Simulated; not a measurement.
Density of states of TiGa3 (I4/mmm, a = 3.801 Å, b = 3.801 Å, c = 8.822 Å, α = 90.00°, β = 90.00°, γ = 90.00°), in states per eV and primitive cell, averaged over bins of 0.3 eV. Method: DFT PBE, scalar-relativistic, plane waves, PAW.

Settings: cutoff 420 eV, Γ-centred mesh 16×16×16 on the computed 4-atom cell, Gaussian smearing of 0.10 eV; no spin polarisation.

The cell is relaxed at this level. The states (both spins) are summed by tetrahedra on a 24×24×24 mesh at the self-consistent density. Energies are bin centres; the table starts no lower than −8 eV and ends at 6 eV, or lower where the solved bands end.

It is a metal at this level.

```
E − E_F (eV) total Ti 3d Ga 4p Ga 4s Ti 4s
       -7.90   0.64   0.03   0.28   0.29   0.03
       -7.60   0.96   0.05   0.43   0.42   0.04
       -7.30   0.99   0.06   0.44   0.44   0.03
       -7.00   0.95   0.07   0.42   0.42   0.02
       -6.70   0.84   0.07   0.37   0.37   0.01
       -6.40   0.69   0.06   0.31   0.30   0.01
       -6.10   0.73   0.06   0.32   0.31   0.02
       -5.80   0.94   0.08   0.40   0.40   0.04
       -5.50   1.22   0.10   0.50   0.54   0.04
       -5.20   1.22   0.12   0.47   0.56   0.04
       -4.90   1.11   0.12   0.43   0.50   0.03
       -4.60   1.05   0.13   0.39   0.48   0.03
       -4.30   1.04   0.13   0.38   0.49   0.02
       -4.00   0.99   0.12   0.40   0.43   0.02
       -3.70   0.90   0.11   0.44   0.30   0.03
       -3.40   0.99   0.13   0.62   0.17   0.04
       -3.10   1.51   0.23   1.00   0.19   0.05
       -2.80   1.48   0.27   0.92   0.22   0.04
       -2.50   1.57   0.30   0.95   0.24   0.03
       -2.20   1.67   0.37   1.00   0.23   0.03
       -1.90   1.98   0.51   1.17   0.22   0.03
       -1.60   2.19   0.70   1.24   0.19   0.02
       -1.30   3.17   1.24   1.68   0.18   0.02
       -1.00   2.87   1.37   1.29   0.15   0.01
       -0.70   2.35   1.28   0.88   0.12   0.01
       -0.40   2.48   1.58   0.75   0.09   0.01
       -0.10   1.59   1.07   0.43   0.06   0.01
        0.20   1.28   0.93   0.29   0.03   0.00
        0.50   1.16   0.93   0.19   0.02   0.00
        0.80   0.97   0.82   0.11   0.02   0.00
        1.10   2.34   1.47   0.51   0.27   0.03
        1.40   3.93   2.54   0.78   0.43   0.08
        1.70   4.62   3.57   0.61   0.29   0.07
        2.00   3.35   1.83   0.83   0.53   0.06
        2.30   4.13   2.17   0.92   0.82   0.10
        2.60   3.16   1.64   0.68   0.63   0.12
        2.90   2.80   1.21   0.78   0.56   0.14
        3.20   2.06   0.71   0.73   0.39   0.11
        3.50   2.07   0.65   0.83   0.35   0.10
        3.80   2.02   0.55   0.88   0.33   0.09
        4.10   1.84   0.45   0.85   0.30   0.08
        4.40   1.90   0.41   0.90   0.31   0.09
        4.70   1.93   0.36   1.00   0.27   0.08
        5.00   1.98   0.28   1.10   0.26   0.08
        5.30   1.59   0.19   0.93   0.19   0.06
        5.60   2.16   0.26   1.31   0.21   0.12
```

The columns after the total are the main Löwdin projections on the occupied valence shells of the potentials; 2 others are left out. The rest of the total lies in those, in shells that are empty in the free atom, which aren't projected, and between the atoms.

Cost: 1 run of about 2.8 core-minutes, on Arm Neoverse V1 (shared hosts).